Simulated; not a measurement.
## Spin spirals in GdP (Fm-3m)

Geometry: a structure from the Materials Project; nothing is relaxed.

Functional, mesh and filling: PBE, 8×8×8 k mesh, Fermi–Dirac smearing of 0.05 eV. PAW means the program on its default frozen-core files. Site moments are integrated in spheres about the atoms.

The first input and its command:

```yaml
crystal:
  lattice:
    - [0.0, 2.8699375197, 2.8699375197]
    - [2.8699375197, 0.0, 2.8699375197]
    - [2.8699375197, 2.8699375197, 0.0]
  atoms:
    - { symbol: Gd, position: [0.0, 0.0, 0.0], spin: 6.9, spin_axis: [1.0, 0.0, 0.0] }
    - { symbol: P, position: [0.5, 0.5, 0.5] }
magnetization:
  noncollinear: true
  spin_spiral: { q: [0.0, 0.0, 0.0] }
kpoints:
  mp_grid: { grid: [8, 8, 8] }
scf:
  occupations: { method: fermi_dirac, width: 0.05 }
hamiltonian:
  xc: pbe
  pseudopotentials: { kind: paw }
output:
  eigenvalues: false
```

Command: `dft run input.yaml --threads 2 --pin off --max-ram 5120MiB --backend cpu --events-out ev --progress --plain --runs-dir out`

The input for «spiral at 0.667 of the way from Γ to K» by PAW differs from it in these lines, output keys apart:

```diff
-  spin_spiral: { q: [0.0, 0.0, 0.0] }
+  spin_spiral: { q: [0.25, 0.25, 0.5] }
```

Flat spirals without spin–orbit coupling: moments start in the xy plane and turn about z by q·R from cell to cell, and their directions inside a cell are free. q runs from Γ to K = (0.375, 0.375, 0.750) in reciprocal cell vectors. Energies count from each method's run at q = 0. Each q is a vector of the k mesh, and the mesh is shifted by q/2 where needed, so that both spin components are sampled on the same points as at q = 0. In the program a GGA is taken by the program's default for non-collinear spins.

```tsv
fraction of Γ–K	q (1/Å)	ΔF PAW (meV/cell)	largest moment, PAW (μB)
0.000	0.000	0.0	6.93
0.333	0.387	+1.6	6.93
0.667	0.774	?	6.93
1.000	1.161	?	6.92
```

Q: What belongs in the row "0.667", column "ΔF PAW (meV/cell)"?

A: +4.6.

Q: Give the missing entry: row "1.000", column "ΔF PAW (meV/cell)".

A: +5.6.

q = 0 is the lowest point, but the next lies within 2.0 meV per cell, which this mesh may not resolve.

Without U a semilocal functional puts the f levels too near the Fermi level, which can change moments and the order of magnetic states; site and cell moments are spin moments. Spin–orbit coupling is left out although heavy atoms are present. With open f shells a run can end in a state that isn't the lowest. The magnetic state is the one that this cell and start allow. It needn't be the compound's measured order, which may need a larger cell or be absent.

Timing: 4 timed runs behind this (inputs of 2 atoms) took 16 to 58 s of wall time each, on 2 threads of Arm Neoverse V2. The hosts were shared, so the times are rough. The program was a development build.
